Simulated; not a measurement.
Te vacancy in LaTe3, calculated

Computed with a plane-wave PAW code (scalar-relativistic, PAW set soft_2): PBE, no spin polarisation, 420 eV cutoff, k-mesh 3×3×2 shifted by half a step.

The relaxed host crystal (no gap at this level of theory):

```
La Te
1.0
     2.21678  -14.04382    0.00000
     2.21678   14.04382    0.00000
     0.00000    0.00000    4.43140
La Te
2 6
Direct
  0.17322 0.82678 0.75000
  0.82678 0.17322 0.25000
  0.92037 0.07963 0.75000
  0.07963 0.92037 0.25000
  0.57965 0.42035 0.75000
  0.42035 0.57965 0.25000
  0.29360 0.70640 0.75000
  0.70640 0.29360 0.25000
```

Supercell of 32 atoms, rows of the matrix [[0,0,2],[-2,-2,0],[1,0,0]] times the cell vectors; Te vacancy at (0.920, 0.080, 0.750) in fractions of the cell above. Atoms are relaxed at the host's cell, from a start shaken by 0.03 Å near the defect.

Distances from the empty Te site (Å), by shell of the perfect crystal:

| shell | perfect crystal | relaxed, charge 0 |
| --- | --- | --- |
| 4 Te | 3.13 | 3.18 |
| 2 La | 3.44 | 3.51 |
| 2 Te | 4.19 | 4.12 |

```tsv
charge	gap of the cell on the mesh (eV)
0	0.00
```

Formation energy of the neutral defect: 0.58 eV, taking atoms from and to the elements' standard states (no corrections for gases), so it belongs to those chemical potentials alone.

Caveats: small supercell, so energies and levels can be off by tenths of an eV; one random start near the defect, so other minima are possible.

Wall time of the runs, where recorded: PBE single point (32 atoms), 8.6 s; PBE cell relaxation (8 atoms), 75 s; PBE relaxation (31 atoms), 3.3 min. They ran on 8 threads of Intel Xeon 6975P-C (Granite Rapids). Launch command: `dft run input.yaml --threads 8 --pin off --max-ram 14336MiB --backend cpu --events-out ev --progress --plain --runs-dir out`. Each time covers all that its run computed. The machines were shared with other jobs. The program was a development build.
